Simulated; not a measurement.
## Notes on AlCl$_{3}$

```xyz
8
Lattice="3.0030 5.1966 0.0000 3.0030 -5.1966 0.0000 1.9553 0.0000 -5.9296" Properties=species:S:1:pos:R:3 pbc="T T T"
Cl    1.9302    1.8572   -1.3330
Cl    6.0311    1.8572   -4.5966
Cl    6.0311   -1.8572   -4.5966
Cl    1.9302   -1.8572   -1.3330
Cl    2.8023    0.0000   -4.5877
Cl    5.1590    0.0000   -1.3419
Al    3.0030   -3.4693    0.0000
Al    3.0030    3.4693    0.0000
```

Single point with PBE, no spin polarisation. Cutoff 420 eV, PAW datasets, 5×5×5 Γ-centred k mesh, fermi-dirac filling (width 0.1 eV).

Problem. Where is the largest force?

Solution. The largest is on Cl4 (and as large on other atoms): 0.17 eV/Å, components (-0.05, -0.10, 0.13). It makes 49° with the line to a nearest neighbour, Al8 at 2.35 Å.

Problem. Give the Bader charges.

Solution. Bader charges in e: Al +2.40, Cl -0.80. In the mean Al gives up most and Cl takes most.

Problem. What does the stress say?

Solution. The pressure is 0.2 GPa (compression positive), so with the atoms held at these fractions the cell is close to zero pressure.

Problem. What is the formation energy?

Solution. -1.55 eV an atom against the elements' usual phases (free molecules for gases, crystals otherwise, with no correction for O₂ or N₂), so it is bound against them; other compounds may still compete. Relaxing would lower it.

Problem. What is the band gap?

Solution. The gap is 5.05 eV, indirect (the least direct gap found is 5.12 eV).

Problem. What is the character of the valence top and the conduction bottom?

Solution. Within 0.7 eV of the edges, the states project mainly on Cl p (99 %) below the gap and on Al s (54 %) and Cl p (30 %) above it.

Origin: a database entry at a rescaled volume.

The run behind this (8 atoms in its input) needed 74 s of wall time on one thread (processor not recorded). The program was a development build.
